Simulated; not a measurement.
# SiO2: ¹⁷O NMR of the central transition

Cell: a computed structure from the Materials Project (it need not be an observed phase) whose atoms were relaxed with r2SCAN, the cell held.

```cif
data_SiO2
_symmetry_space_group_name_H-M 'P3_221'
_symmetry_Int_Tables_number 154
_cell_length_a 4.9166
_cell_length_b 4.9166
_cell_length_c 5.4316
_cell_angle_alpha 90.000
_cell_angle_beta 90.000
_cell_angle_gamma 120.000
loop_
_atom_site_label
_atom_site_type_symbol
_atom_site_symmetry_multiplicity
_atom_site_Wyckoff_symbol
_atom_site_fract_x
_atom_site_fract_y
_atom_site_fract_z
Si Si 3 a 0.0000 0.4693 0.3333
O O 6 c 0.1446 0.7316 0.5481
```

One atom of each set is listed.

All values are calculated (DFT, r2SCAN, plane waves and PAW, scalar-relativistic, 500 eV cutoff, Γ-centred 6×6×5 k-points, Fermi–Dirac smearing 0.01 eV), not measured.

¹⁷O has I = 5/2 and Q = -25.58 mb (Pyykkö 2018); at 28.2 T its Larmor frequency is ν₀ = 162.8 MHz. Only the quadrupole interaction is simulated: positions count from each site's isotropic chemical shift, and J coupling is left out, as are shift anisotropy and dipolar coupling, which fast spinning averages.

Q: What does the ¹⁷O spectrum (fast magic-angle spinning) show for each site?

A: 

```
site                      first shell  C_Q (MHz)     η  P_Q (MHz)  δ_QIS (ppm)  breadth (kHz)
   O  2 Si at 1.61–1.62 Å, angle 143°      -5.63  0.20       5.67        -7.27           2.67
```

δ_QIS = −(ν_Q²/30ν₀²)[I(I+1) − 3/4](1 + η²/3) × 10⁶ ppm with ν_Q = 3|C_Q|/[2I(2I−1)]; it falls as 1/B₀² in ppm, and the breadth as 1/B₀ in kHz.

At O V_zz runs parallel to the line that joins its two neighbours (within 1°).

The relaxation (3 steps) took 84 s of wall time (84 s of CPU time) and 0.6 GiB at its peak, on 1 thread of Arm Neoverse V1 (aarch64; 28 cores open to the job, memory cap 3.0 GiB, no GPU), a shared host with a load of 0.9 a core.
